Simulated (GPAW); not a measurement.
The system is TiMo.

```
Mo Ti
1.0
     1.59357   -2.36042    0.00000
     1.59357    2.36042    0.00000
     0.00000    0.00000    4.25072
Mo Ti
1 1
Direct
  0.00000 0.00000 0.00000
  0.50000 0.50000 0.50000
```

The cell comes from a database or a generator and needn't be the stable form of this composition.

```yaml
Program: GPAW 26.7.0
Task: relaxation of cell and atoms
Functional: PBEsol
Potentials_or_basis: PAW data sets generated in the run's folder for this functional
Cutoff: 600 eV
Basis: pw
k_mesh: 7 × 7 × 5
Occupations: fermi-dirac, width 0.05 eV
Spin: no spin polarisation
```

At the start: pressure -6.8 GPa; volume 15.99 Å³/atom.

Problem. Where does the relaxation end?

Solution. Over 7 steps the energy falls by 14.1 meV/atom and the volume is 15.37 Å³/atom (-3.9 %); space group Cmmm (No. 65, to 0.05 Å).

Step by step:
| step | energy change (eV) | largest force (eV/Å) | pressure (GPa) | volume (Å³) |
| --- | --- | --- | --- | --- |
| 1 | 0.0000 | 0.0000 | -6.80 | 31.98 |
| 2 | -0.0152 | 0.0000 | -4.38 | 31.52 |
| 3 | -0.0243 | 0.0000 | 0.33 | 30.70 |
| 4 | -0.0247 | 0.0000 | 0.22 | 30.72 |
| 5 | -0.0283 | 0.0000 | -0.32 | 30.80 |
| 6 | -0.0282 | 0.0000 | -0.06 | 30.76 |
| 7 | -0.0282 | 0.0000 | 0.03 | 30.74 |

Final structure:
```
Mo Ti
1.0
     1.55655   -2.30860    0.00000
     1.55655    2.30860    0.00000
     0.00000    0.00000    4.27770
Mo Ti
1 1
Direct
  0.00000 0.00000 0.00000
  0.50000 0.50000 0.50000
```

Caveat: the real-space grid changes only in steps as the cell moves.

Run time: the PBEsol cell relaxation behind this (2 atoms in its input) took 59 s of wall time on one thread of AMD EPYC 9R45 (Zen 5). The host was shared with other jobs.
